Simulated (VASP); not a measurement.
LiPd: single point with PBEsol

The system is LiPd.

```xyz
2
Lattice="2.7428 0.0000 0.0000 -1.3714 2.3753 0.0000 0.0000 0.0000 4.1432" Properties=species:S:1:pos:R:3 pbc="T T T"
Li    1.1901    0.7918    0.0000
Pd    0.0118    0.0000    2.0716
```

The cell isn't the ideal one: mode 4 frozen in at -0.181 Å, strain +e along z and -e/2 along x and y +0.0000.

```yaml
Program: VASP 6.6.1
Task: single point
Functional: PBEsol
Potentials_or_basis: VASP PAW PBE potentials, release 64 (Li_sv, Pd)
Cutoff: 520 eV
k_mesh: 18 × 18 × 12
Occupations: gaussian, width 0.15 eV
Spin: no spin polarisation
```

```json
{
 "Largest force": "0.175 eV/Å",
 "Band gap on the k mesh": "none (metal or under the smearing width)"
}
```

Forces on the atoms (eV/Å):
```
Li   0.169  0.044  0.000
Pd  -0.169 -0.044  0.000
```

Levels at points of the mesh, in eV from the Fermi level:
```csv
k point,band 3,band 4,band 5,band 6,band 7,band 8,band 9,band 10
"(0.00, 0.00, 0.00)",-4.00,-2.65,-2.64,-1.09,-1.04,1.09,7.63,16.24
"(0.50, 0.00, 0.00)",-3.91,-2.99,-1.55,0.03,1.13,3.34,8.38,10.43
"(0.00, 0.50, 0.00)",-3.86,-2.90,-1.57,0.03,0.79,3.71,7.96,9.87
"(0.50, 0.50, 0.00)",-3.79,-2.76,-1.59,0.03,0.42,4.14,7.51,9.30
"(0.00, 0.00, 0.50)",-2.76,-2.64,-2.62,-2.17,-1.14,-1.09,13.17,15.31
"(0.50, 0.00, 0.50)",-4.00,-1.69,-1.66,0.04,1.06,1.64,6.74,8.25
"(0.00, 0.50, 0.50)",-4.07,-1.72,-1.67,0.03,1.39,1.75,6.62,7.90
"(0.50, 0.50, 0.50)",-4.15,-1.75,-1.70,0.04,1.86,1.90,6.46,7.35
```

It took 3.4 min on 1 thread of Intel(R) Xeon(R) 6975P-C (Granite Rapids), on a shared host, peak memory 0.5 GiB.

Caveat: the PAW data sets were made with another functional, which shifts forces and pressure a little.
